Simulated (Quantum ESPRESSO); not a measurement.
Crystal: TiAs.

```
As Ti
1.0
     3.68019    0.00000    0.00000
    -1.84009    3.18714    0.00000
     0.00000    0.00000    6.02367
As Ti
2 2
Direct
  0.33333 0.66667 0.25000
  0.66667 0.33333 0.75000
  0.00000 0.00000 0.00000
  0.00000 0.00000 0.50000
```

The cell is a database's computed one.

| Property | Result |
| --- | --- |
| Program | Quantum ESPRESSO 7.5 |
| Task | relaxation of cell and atoms |
| Functional | PBEsol |
| Dispersion | rVV10 |
| Potentials or basis | GBRV 1.5 PBEsol |
| Cutoff | 612 eV |
| Density cutoff | 4898 eV |
| k mesh | 8 × 8 × 5 |
| Occupations | fermi-dirac, width 0.05 eV |
| Spin | no spin polarisation |

At the start: pressure -5.7 GPa; volume 17.66 Å³/atom.

Question: Where does the relaxation end?

Answer: Over 9 steps the energy falls by 19.4 meV/atom and the volume is 16.77 Å³/atom (-5.0 %); space group P6_3/mmc (No. 194, to 0.05 Å).

Step by step:
| step | energy change (eV) | largest force (eV/Å) | pressure (GPa) | volume (Å³) |
| --- | --- | --- | --- | --- |
| 1 | 0.0000 | 0.0000 | -5.66 | 70.65 |
| 2 | -0.0158 | 0.0000 | -4.90 | 70.18 |
| 3 | -0.0617 | 0.0000 | 0.47 | 67.25 |
| 4 | -0.0626 | 0.0000 | 0.22 | 67.36 |
| 5 | -0.0678 | 0.0000 | -0.64 | 67.71 |
| 6 | -0.0731 | 0.0000 | -1.04 | 67.78 |
| 7 | -0.0768 | 0.0000 | -0.76 | 67.50 |
| 8 | -0.0777 | 0.0000 | -0.21 | 67.18 |
| 9 | -0.0778 | 0.0000 | -0.02 | 67.09 |

Final structure:
```xyz
4
Lattice="3.5583 0.0000 0.0000 -1.7791 3.0815 0.0000 0.0000 0.0000 6.1190" Properties=species:S:1:pos:R:3 pbc="T T T"
As    0.0000    2.0544    1.5298
As    1.7791    1.0272    4.5893
Ti    0.0000    0.0000    0.0000
Ti    0.0000    0.0000    3.0595
```

Caveat: rVV10's parameter b was fitted to another functional; pairwise dispersion overbinds metals, which lowers pressure and volume.

The Quantum ESPRESSO run behind this (4 atoms in its input) took 4.7 min of wall time on 2 MPI ranks of Arm Neoverse V1. The host was shared with other jobs.
